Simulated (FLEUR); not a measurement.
TlCl:

```
Tl Cl
1.0
     3.83400    0.00000    0.00000
     0.00000    3.83400    0.00000
     0.00000    0.00000    3.83400
Tl Cl
1 1
Cartesian
  0.0000 0.0000 0.0000
  1.9170 1.9170 1.9170
```

| Property | Result |
| --- | --- |
| Program | FLEUR MaX-R8.1 (patched build s14) |
| Task | single point |
| Functional | PBE |
| Potentials or basis | all-electron |
| Basis | FLAPW |
| Kmax | 3.8 1/bohr |
| k mesh | 7 × 7 × 7 |
| Occupations | fermi-dirac, width 0.05 eV |
| Spin | no spin polarisation |
| Gmax | 11.8 1/bohr |
| Muffin-tin radii | Tl 2.66, Cl 2.66 bohr |
| lmax | Tl 11, Cl 11 |
| Local orbitals a species | Tl 5, Cl 4 |
| Max iterations | 60 |
| Mixing factor | 0.05 |
| Mixer | Anderson |
| Mixer history | 15 |
| Density convergence | 1e-05 me/bohr^3 |

On this cell: largest force zero by symmetry; band gap on the k mesh 2.54 eV, direct.

The same run follows on a disturbed copy (atoms moved at random, drawn with an rms of 0.05 Å):

```
CELL_PARAMETERS angstrom
3.83400 0.00000 0.00000
0.00000 3.83400 0.00000
0.00000 0.00000 3.83400
ATOMIC_POSITIONS crystal
Tl 0.98993 0.00856 0.01465
Cl 0.49742 0.50706 0.49637
```

Problem. What changes?

Solution. The energy moves by +0.4 meV/atom; largest force 0.020 eV/Å; band gap on the k mesh 2.54 eV, indirect (least direct gap 2.55 eV).

Forces in eV/Å, atoms in the order of the input:
```
Tl   0.008 -0.001 -0.019
Cl  -0.008  0.001  0.019
```

Caveats: spin-orbit coupling is left out, which as a rule narrows the gap of such compounds by several tenths of an eV; an odd mesh through Γ misses points on the zone boundary, where band edges often lie.

Of two timed runs behind this (PBE single point; inputs of 2 atoms), the shorter took 25 s of wall time and the longer 7.2 min, on one thread of Intel Xeon Platinum 8581C (Emerald Rapids). Launch command: `inpgen -f crystal.txt -profile fastHighL; fleur`. The hosts were shared, so the times are rough.
